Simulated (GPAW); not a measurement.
Cd2SeS:

```
Cd Se S
1.0
     4.29765    0.00000    0.00000
    -2.14883    3.72188    0.00000
     0.00000    0.00000    7.00787
Cd Se S
2 1 1
Direct
  0.33333 0.66667 0.00964
  0.00000 0.00000 0.49023
  0.33333 0.66667 0.62575
  0.00000 0.00000 0.12238
```

The cell comes from a database or a generator and needn't be the stable form of this composition.

Base run:

```yaml
Program: GPAW 26.7.0
Functional: PBE
Potentials_or_basis: GPAW PAW data sets (gpaw-data 1.2.1)
Cutoff: 600 eV
Basis: pw
k_mesh: 7 × 7 × 4
Occupations: fermi-dirac, width 0.05 eV
Spin: no spin polarisation
```

Its results: band gap on the k mesh 0.67 eV, direct; pressure -0.5 GPa; largest force 0.038 eV/Å.

Problem. The run is repeated on the same cell with these changes: functional from PBE to r2SCAN; k mesh from 7 × 7 × 4 to 6 × 6 × 3. What comes out?

Solution. Band gap on the k mesh 1.12 eV, direct; pressure -1.8 GPa; largest force 0.021 eV/Å.

Several settings changed at once, so the effect can't be laid on one alone.

Caveats: the PAW data sets were made with another functional, which shifts forces and pressure a little (some runs).

Wall time of the runs with 4 atoms in the input: PBE single point, 53 s; r2SCAN band structure, 7.2 min. They ran on one thread of Arm Neoverse V2. Each time covers all that its run computed. The hosts were shared, so the times are rough.
